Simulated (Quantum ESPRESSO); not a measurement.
## TaRu and the effect of the pressure

The cell as given:

```cif
data_structure
_symmetry_space_group_name_H-M 'P 1'
_symmetry_Int_Tables_number 1
_cell_length_a 3.1870
_cell_length_b 3.1870
_cell_length_c 3.1870
_cell_angle_alpha 90.000
_cell_angle_beta 90.000
_cell_angle_gamma 90.000
_cell_volume 32.37
loop_
_atom_site_label
_atom_site_type_symbol
_atom_site_fract_x
_atom_site_fract_y
_atom_site_fract_z
_atom_site_occupancy
Ta1 Ta 0.50000 0.50000 0.50000 1
Ru1 Ru 0.00000 0.00000 0.00000 1
```

Kept alike: task relaxation of cell and atoms; functional PBEsol; k mesh 8 × 8 × 8; occupations fermi-dirac, width 0.05 eV; no spin polarisation. Program: Quantum ESPRESSO, GBRV 1.5 PBEsol, cutoff 871 eV. The mesh is that of the run's cell of 2 atoms. No spin-orbit coupling.

| pressure, P (GPa) | volume (Å³/atom) |
| --- | --- |
| 0 | 15.481 |
| 2 | 15.370 |
| 5 | 15.211 |
| 10 | 14.962 |
| 20 | 14.521 |
| 30 | 14.136 |

The relaxations keep at least the cell's symmetry (Pm-3m). For a metal such a mesh leaves the last digits unconverged. The runs follow the start's structure, whether or not it is the stable one at these pressures. P is the pressure aimed at, which the runs meet within some hundredths to tenths of a GPa.

Question: What does the pressure change here?

Answer: The volume falls from 15.481 to 14.136 Å³/atom between 0 and 30 GPa. The volume falls ever more slowly, since the solid stiffens under load. At the pressures aimed at, which the runs meet within some tenths of a GPa, the step from 0 to 5 GPa gives a mean bulk modulus near 284 GPa, the last step 372 GPa.

Cost: 6 timed runs behind this (PBEsol cell relaxation; inputs of 2 atoms) needed 63 to 79 s of wall time each (median 70 s), on 2 MPI ranks of Arm Neoverse V2. Launch command: `OMP_NUM_THREADS=1 mpirun -n 2 pw.x -nk 2 -in pw.in > pw.out`. The hosts were shared with other jobs. Quantum ESPRESSO was version 7.5.
